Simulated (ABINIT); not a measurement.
Runs of ABINIT 10.8.3 (patched build) on WO3. Symmetry: Pm-3m, No. 221, cubic system. The conventional cell has a = 3.806 Å, b = 3.806 Å, c = 3.806 Å, α = 90.00°, β = 90.00°, γ = 90.00°. W (site symmetry m-3m) is surrounded by 6 O at 1.90 Å. O (site symmetry 4/mmm) is surrounded by 2 W at 1.90 Å. The cell comes from a database or a generator and needn't be the stable form of this composition.

```csv
level,gap on the mesh (eV),pressure (GPa)
LDA,0.56,-5.0
WC,(b),0.0
revPBE,0.70,(a)
PBEsol,0.60,-0.2
AM05,0.60,0.0
```

Alike in all rows: task single point; potentials or basis JTH PAW PBE v2.0; no spin polarisation; cell as given; k mesh 7 × 7 × 7; cutoff (eV) 762; smearing fermi-dirac 0.05 eV.

Q: Fill in the values left out.

A: (a) 7.3; (b) 0.62.

Caveats: the PAW data sets were made with another functional, which shifts forces and pressure a little; spin-orbit coupling is left out, which moves the levels of the heavy elements; an odd mesh through Γ misses points on the zone boundary, where band edges often lie; the atomic spheres overlap.

A k mesh can miss the band edges, and the runs leave out spin-orbit coupling on W.

Wall times with 4 atoms in the input: LDA single point, 40 s; revPBE single point, 44 s; WC single point, 45 s; PBEsol single point, 50 s; AM05 single point, 57 s. They ran on one thread of Arm Neoverse V2. Launch command: `abinit run.abi > log 2>&1`. Each time covers all that its run computed. The hosts were shared, so the times are rough.
